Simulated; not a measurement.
**Structures of BaSrO₂: which is lowest?**

Plane-wave DFT with scalar-relativistic PAW potentials, cutoff 420 eV, Γ-centred meshes chosen by cell and gap, Gaussian smearing with energies taken to zero width. Every cell was relaxed (cell and atoms) in a run of its own, within the symmetry of its start. Functional: PBEsol.

Relaxed structures (starts from databases or built by putting these elements on another compound's sites):
A. P4/mmm, 4 atoms in the computed cell, a = 3.767 Å, c = 5.322 Å; sites (symmetry × multiplicity) Ba 4/mmm × 1, Sr 4/mmm × 1, O 4/mmm × 1 + 4/mmm × 1; start: database
B. R-3m, 4 atoms in the computed cell, a = 3.744 Å, c = 18.459 Å; sites (symmetry × multiplicity) Ba -3m × 3, Sr -3m × 3, O 3m × 6; start: database

Problem. Rank them by energy. Could pressure change the order?

Solution.
| structure | group | E − E(lowest) (meV/atom) | V (Å³/atom) | gap on mesh (eV) |
| --- | --- | --- | --- | --- |
| B | R-3m | 0.0 | 18.68 | 2.50 |
| A | P4/mmm | 26.5 | 18.88 | 2.04 |

B is lowest, 26 meV/atom under A. The lowest is also the densest of these, so pressure wouldn't bring one of the others in at first order. Other structures may lie lower than all of these, and vibrations aren't counted.

Spin-orbit coupling is left out, which matters for the bands of heavy elements.

Of two timed runs behind this (PBEsol cell relaxation; inputs of 4 atoms), the shorter took 10 s of wall time and the longer 14 s, on 2 to 4 threads of Arm Neoverse V2 (where recorded). Launch command of the longer: `dft run input.yaml --threads 2 --pin off --max-ram 5120MiB --backend cpu --events-out ev --progress --plain --runs-dir out`. Some hosts were shared with other jobs. The program was a development build.
